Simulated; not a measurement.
# Sn$_{2}$Ir: enthalpy against pressure

Sn$_{2}$Ir, Fm-3m, a = 6.365 Å. The structure is a COD entry; whether it is the stable form wasn't checked. The program: r2SCAN, PAW, 500 eV, Γ-centred 12×12×12 mesh on 3 atoms, Gaussian smearing 0.10 eV; no spin polarisation. Cell and atoms are relaxed at each pressure, and no other structure is tried, so the rows at high pressure may lie past a change of phase. y is the enthalpy over the state at zero pressure; there V0 = 21.487 Å³/atom. The pressures are the targets, met within 0.04 GPa.

```
P (GPa) y (eV/atom)
   -1.0      -0.1346
    0.0       0.0000
    1.0       0.1335
    4.0       0.5284
   12.0       1.5460
   25.0       3.1124
   50.0            ?
   90.0       9.9990
```

**Question.** Fit y = c1 P + c2 P² + c3 P³ to the other rows, say what c1 and c2 mean, and predict the missing value.

**Answer.** Least squares on the rows shown. y = 0.13347 P − 0.00040175 P² + 1.7023×10⁻⁶ P³. Since dH/dP = V, c1 is V0: 0.13347 eV/GPa × 160.2 = 21.382 Å³ against 21.487; c2 = −V0/(2B0) gives B0 = 166 GPa, where a Birch–Murnaghan fit to the volumes of the same runs (not shown) gives 130 GPa: a cubic over this range folds the higher terms into c2. Above P = −c2/(3 c3) = 79 GPa the cubic's slope, the volume, would rise with pressure, so the form fails there. At P = 50.0 the fit asked for gives 5.8819 eV/atom. The run gave 5.9102 eV/atom, so the fit is 0.0283 eV/atom too low, 0.28 % of the span of the series, against an rms of 0.0006 eV/atom on the fitted rows. With a term in P⁴ added, a fit to the same known rows predicts 5.9309 eV/atom, a smaller miss on the other side.

Spin–orbit coupling is left out, which can shift energies with elements as heavy as these.

Run times: 8 of the runs behind this (inputs of 3 atoms) needed 41 s to 1.7 min of wall time each (median 46 s), on one thread of Arm Neoverse V1 or Intel Xeon at 2.7 GHz. For example: r2SCAN cell relaxation, 1.7 min. Launch command: `dft run input.yaml --threads 1 --pin off --max-ram 2560MiB --backend cpu --events-out ev --progress --plain --runs-dir out`. The hosts were shared, and the program was a development build.
